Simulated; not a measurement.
**Bands of InBi**

```yaml
crystal:
  lattice:
    - [4.85884, 0.00000, 0.00000]
    - [0.00000, 4.85884, 0.00000]
    - [0.00000, 0.00000, 5.17545]
  atoms:
    - { symbol: In, position: [0.00000, 0.50000, 0.50486] }
    - { symbol: In, position: [0.50000, 0.00000, 0.49514] }
    - { symbol: Bi, position: [0.50000, 0.50000, 0.00000] }
    - { symbol: Bi, position: [0.00000, 0.00000, 0.00000] }
```

Atom numbers follow the list: In1, In2, Bi3, Bi4.

The conventional cell has a = 4.859 Å, b = 4.859 Å, c = 5.175 Å, α = 90.00°, β = 90.00°, γ = 90.00°. In (atom 1) has 4 In at 3.44 Å and 8 Bi at 3.53 to 3.57 Å as nearest neighbours. Bi (atom 3) has 4 Bi at 3.44 Å and 8 In at 3.53 to 3.57 Å as nearest neighbours.

Structure from Materials Project entry mp-569765 (possibly hypothetical), not relaxed further.

No spin–orbit coupling, which matters for the heavy atoms here.

These are results of an electronic-structure code, DFT, PBE, all-electron LAPW, scalar-relativistic, not measurements.

Settings: a Γ-centred 9×9×8 k mesh, Fermi–Dirac smearing of 0.08 eV, basis error target 1 meV/atom, no spin polarisation.

Points in fractions of the reciprocal vectors of this cell: Γ (0, 0, 0), X (0, 0.5, 0), M (0.5, 0.5, 0), Z (0, 0, 0.5), R (0, 0.5, 0.5), A (0.5, 0.5, 0.5). The path joins them by straight lines in the order Γ–X–M–Γ–Z–R–A–Z–X; legs that retrace an earlier one aren't tabulated. Energies are in eV from the Fermi level.

Metal or insulator at this level of theory?

No gap opens: metallic or semimetallic.

Tabulate bands 54 to 61, counted from the lowest band of the run, along the path.


```
k (1/Å)  point  band 54  band 55  band 56  band 57  band 58  band 59  band 60  band 61
   0.00      Γ    -3.54    -3.25    -3.25    -2.31     0.85     2.00     2.00     2.13
   0.16           -3.70    -3.41    -3.13    -1.57     0.65     1.59     1.65     1.65
   0.32           -4.13    -3.07    -2.76    -0.52     0.01     0.65     0.80     1.17
   0.48           -4.40    -2.51    -2.18    -0.88    -0.42    -0.27     0.11     1.94
   0.65      X    -4.62    -1.76    -1.76    -1.38    -1.38    -0.25    -0.25     3.34
   0.81           -4.82    -1.73    -1.73    -1.66    -1.66     0.58     0.58     2.34
   0.97           -5.32    -1.83    -1.83    -1.37    -1.37     0.99     0.99     2.19
   1.13           -5.81    -1.51    -1.51    -0.96    -0.96    -0.02    -0.02     1.53
   1.29      M    -6.00    -0.98    -0.98    -0.78    -0.78    -0.71    -0.71     1.10
   1.52           -5.51    -1.92    -1.57    -0.88    -0.72    -0.54     0.94     1.30
   1.75           -5.05    -2.62    -1.44    -1.14    -0.75    -0.07     1.23     1.88
   1.98           -4.21    -3.30    -2.55    -1.31     0.53     0.53     1.53     1.99
   2.21      Γ    -3.54    -3.25    -3.25    -2.31     0.85     2.00     2.00     2.13
   2.36           -3.16    -3.16    -2.72    -2.26     0.63     1.61     1.61     2.21
   2.51           -2.93    -2.93    -2.15    -1.23     0.21     0.84     0.84     1.91
   2.66           -2.62    -2.62    -2.00    -0.13     0.12     0.12     0.44     1.29
   2.81      Z    -2.45    -2.45    -1.92    -0.25    -0.19    -0.19     1.06     2.09
   2.98           -2.57    -2.48    -2.33    -0.79    -0.07     1.24     1.37     1.51
   3.14           -3.77    -2.41    -1.98    -0.65     0.25     0.29     1.35     1.56
   3.30           -4.89    -2.11    -1.41    -0.75    -0.25     0.30     0.87     0.95
   3.46      R    -5.83    -1.55    -1.55    -0.64    -0.64     0.30     0.30     1.65
   3.62           -5.73    -2.54    -2.54    -0.65    -0.65     0.55     0.55     2.66
   3.78           -5.41    -3.61    -3.61    -1.92    -1.92     2.18     2.18     3.84
   3.95           -4.91    -4.32    -4.32    -3.03    -3.03     3.65     3.65     4.38
   4.11      A    -4.60    -4.43    -4.43    -3.69    -3.69     4.30     4.30     4.51
   4.34           -4.37    -4.26    -3.80    -3.45    -2.13     2.64     4.02     4.24
   4.56           -3.78    -3.69    -2.77    -1.92    -0.01     0.19     3.20     3.34
   4.79           -2.96    -2.75    -1.70    -1.67     0.46     1.09     1.49     1.71
   5.02      Z    -2.45    -2.45    -1.92    -0.25    -0.19    -0.19     1.06     2.09
   5.24           -3.01    -2.50    -2.02    -0.72     0.24     0.28     1.16     1.90
   5.47           -3.97    -2.45    -1.70    -1.29    -0.31     0.93     1.31     1.32
   5.69           -4.45    -2.14    -2.09    -1.46    -0.34     0.30     0.37     1.96
   5.91      X    -4.62    -1.76    -1.76    -1.38    -1.38    -0.25    -0.25     3.34
```

Cost: the run behind this (4 atoms in its input) took 2 min on one thread (processor not recorded). The program was a development build.
